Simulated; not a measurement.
SCF settings and convergence: Cr₂O₃

Cr₂O₃ is taken as a measured crystal structure (space group R-3c), 10 atoms in the cell. Sizeable forces remain on the atoms, so the positions aren't those of the computed minimum. Source: COD entry 9014269, which need not be the ambient phase.

```
Cr O
1.0
     2.46165    1.42123    4.49843
    -2.46165    1.42123    4.49843
     0.00000   -2.84247    4.49843
Cr O
4 6
Direct
  0.34770 0.34770 0.34770
  0.15230 0.15230 0.15230
  0.65230 0.65230 0.65230
  0.84770 0.84770 0.84770
  0.55220 0.94780 0.25000
  0.25000 0.55220 0.94780
  0.94780 0.25000 0.55220
  0.44780 0.05220 0.75000
  0.75000 0.44780 0.05220
  0.05220 0.75000 0.44780
```

Site labels below count the atoms in this order, from 1.

Method: DFT, PBE, PAW, plane waves, scalar-relativistic.

* Plane-wave cutoff: 420 eV
* k-point mesh: 4×4×4 (Γ-centred)
* Occupations: Fermi–Dirac smearing, 0.02 eV
* Valence electrons: 92
* Spin: collinear, starting moments Cr1 3.00, Cr2 -3.00, Cr3 -3.00, Cr4 3.00 μB

Site moments are integrals over atomic spheres and don't add up to the total.

The starting density is a sum of atomic densities. β is the mixing step of the charge; the magnetisation has a step of its own, which the program sets unless it is named.

A semilocal functional without U tends to delocalise d and f electrons, and can give a metal where the real compound is an insulator. Gaps of semilocal functionals run low against measured ones. Only one magnetic start was run, with no search, so the state need not be the lowest.

Command:
```sh
dft run input.yaml --threads 2 --pin off --max-ram 5120MiB --backend cpu --events-out ev --progress --plain --runs-dir out
```

Machine: 2 threads of Arm Neoverse V2 (shared host).

Each row changes the named settings. The search for lower states is off throughout, and rows that name a mixer don't switch to direct minimisation unless they say so. “A, then B” is a new run with the settings A changed by B. Counts include iterations that the program adds to test a close or to solve more bands, and some failed runs stop two short of their limit.

| settings | iteration limit | outcome | wall time (s) | result against the default run |
| --- | --- | --- | --- | --- |
| default SCF settings | default | converged in 11 iterations | 9.7 | reference |
| density-residual threshold 1e-2 eV | default | converged in 5 iterations | 6.7 | a free energy 0.1 meV/atom higher, forces change by up to 0.017 eV/Å |
| k-point mesh 2x2x2 | 50 | converged in 11 iterations | 2.2 | free energy shifted by -1.1 meV/atom, forces change by up to 0.013 eV/Å |
| Fermi–Dirac width 0.0005 eV, no switch to direct minimisation | 50 | converged in 11 iterations | 9.9 | free energy unchanged, zero-width estimate unchanged |
| Broyden, β 0.4, magnetisation mixing 2.0 | 50 | converged in 12 iterations | 11 | the same free energy |
| iteration limit 10 | 10 | not converged after 10 iterations | 9.4 | cut off early |
| iteration limit 10, then iteration limit raised to 200 | 200 | converged in 11 iterations | 9.7 | the same free energy |
| fixed occupations | 50 | converged in 11 iterations | 9.4 | free energy unchanged, zero-width estimate unchanged |
| cutoff 520 eV | default | converged in 11 iterations | 12 | free energy shifted by -4.3 meV/atom, forces change by up to 0.002 eV/Å |
| 1 band beyond the filled ones | 50 | converged in 11 iterations | 8.7 | the same free energy |
| Broyden, β 0.1, history 16, no preconditioner | 50 | converged in 15 iterations | 12 | the same free energy |

With the default settings (MSR1 mixing, preconditioner Resta) the run converges, antiferromagnetic, site moments Cr1 2.23, Cr2 -2.23, Cr3 -2.23, Cr4 2.23 μB, total 0.00 μB per cell, a gap of 1.66 eV on the k-mesh. At the default threshold and band count the same state takes 11 iterations at best (“default SCF settings”) and 15 at worst (“Broyden, β 0.1, history 16, no preconditioner”). 1 of 11 runs gave no result.
